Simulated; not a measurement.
LiHF₂: moving Li off its site

LiHF₂, R-3m, a = 2.886 Å, c = 12.989 Å. The structure is a Materials Project entry; whether it is the stable form wasn't checked. The program: LDA, PAW, 420 eV, Γ-centred 9×9×9 mesh on 4 atoms, Gaussian smearing 0.05 eV; no spin polarisation.

```
CELL_PARAMETERS angstrom
1.44279 0.83299 4.32961
-1.44279 0.83299 4.32961
0.00000 -1.66599 4.32961
ATOMIC_POSITIONS crystal
Li 0.00000 0.00000 0.00000
H 0.50000 0.50000 0.50000
F 0.41251 0.41251 0.41251
F 0.58749 0.58749 0.58749
```

Atom 1 (Li) moves by x along the unit vector (0.000, 0.000, 1.000), with its periodic images; all else is held. y is the free energy of the cell over the start, F the force along the path summed over the moved atoms. Symmetry makes y even in x.

| x (Å) | y (meV) | F (eV/Å) |
| --- | --- | --- |
| -0.200 | ? | ? |
| -0.100 | 22.8 | 0.45 |
| 0.000 | 0.0 | 0.00 |
| 0.025 | 1.4 | -0.11 |
| 0.050 | 5.7 | -0.23 |
| 0.075 | 12.8 | -0.34 |
| 0.125 | 35.5 | -0.57 |
| 0.150 | 51.0 | -0.68 |
| 0.175 | 69.3 | -0.78 |

Q: Fit y = c2 x² + c4 x⁴ to the energies of the other rows, give the force constant, and predict energy and force of the missing row.

A: Least squares on the rows shown. y = 2282 x² − 647.9 x⁴. The force constant is 2 c2 = 4.56 eV/Å² (for all images moving together, not for a lone atom). The force −dy/dx at the missing row is 0.89 eV/Å (computed 0.89). At x = -0.200 the fit asked for gives 90.2 meV. The run gave 90.2 meV, the same to the digits shown.

Timing: 9 of the runs behind this (LDA single point; inputs of 4 atoms) needed 2.1 to 4 s of wall time each (median 3.6 s), on one thread (processor not recorded). The program was a development build.
